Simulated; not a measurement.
Runs of the program on ScGa3. It takes space group Pm-3m (No. 221, cubic). Conventional cell: a = 4.095 Å, b = 4.095 Å, c = 4.095 Å, α = 90.00°, β = 90.00°, γ = 90.00°. Around Ga (site symmetry 4/mmm) lie 8 Ga at 2.90 Å and 4 Sc at 2.90 Å. Sc (site symmetry m-3m) has 12 Ga at 2.90 Å as nearest neighbours.

```csv
task,level,spin,cell,k mesh,cutoff (eV),smearing,points for each segment of the path,atoms under strain,mesh quality,gap on the mesh (eV),pressure (GPa)
band structure,HSEsol,off,as given,4 × 4 × 4,420,fermi-dirac 0.05 eV,4,-,coarse,none,-1.4
single point,PBEsol0,off,as given,4 × 4 × 4,420,fermi-dirac 0.05 eV,-,-,coarse,none,-1.7
band structure,HSE03,off,as given,4 × 4 × 4,420,fermi-dirac 0.05 eV,4,-,coarse,none,(a)
single point,r2SCANh,off,as given,4 × 4 × 4,500,fermi-dirac 0.05 eV,-,-,coarse,none,0.1
single point,PBE0,off,as given,4 × 4 × 4,420,fermi-dirac 0.05 eV,-,-,coarse,none,1.2
elastic constants,PBEsol,off,as given,5 × 5 × 5,420,fermi-dirac 0.05 eV,-,clamped,not flagged,none,-3.1
relaxation of cell and atoms,PBEsol,"SOC, no magnetisation",relaxed,5 × 5 × 5,420,methfessel-paxton 0.2 eV,-,-,not flagged,-,0.0
phonons,PBEsol,off,as given,5 × 5 × 5,420,fermi-dirac 0.05 eV,-,-,not flagged,none,-
single point,r2SCAN0,off,as given,4 × 4 × 4,500,fermi-dirac 0.05 eV,-,-,coarse,none,(b)
```

Alike in all rows: potentials or basis built-in PAW.

Task: Estimate the missing entries.

Result: (a) 1.8; (b) -0.1.

Caveats: some runs use coarse meshes; the PAW data sets come from PBE, with cores solved anew for the run's functional, which leaves a small shift of forces and pressure; the thresholds are loose for stress (some runs); the cell is more than 3 GPa from zero pressure, which shifts response properties (some runs); elastic constants of metals need much finer meshes, so these are rough (some runs); the plane-wave basis is chosen anew once the cell has moved, so the energies of steps on either side of that aren't comparable (some runs).

A k mesh can miss the band edges, and rows without SOC leave out spin-orbit coupling on Ga.

A gap of «none» marks a metal or a gap under the smearing width.

Runs at the PBE level aren't shown here.

Run times: 9 timed runs behind this needed 4.4 s to 2.5 min of wall time each (median 25 s), on 2 threads of various Intel Xeon processors. For example: PBEsol elastic-constant run, 4.4 s; PBEsol cell relaxation with spin-orbit coupling, 13 s; PBEsol0 single point, 24 s; r2SCAN0 single point, 28 s; r2SCANh single point, 29 s; HSEsol band structure, 2.5 min. Launch command: `dft run input.yaml --threads 2 --pin off --max-ram 5632MiB --backend cpu --events-out ev --progress --plain --runs-dir out`. The times give a sense of scale, and aren't a controlled comparison. The hosts were shared, and the program was a development build.
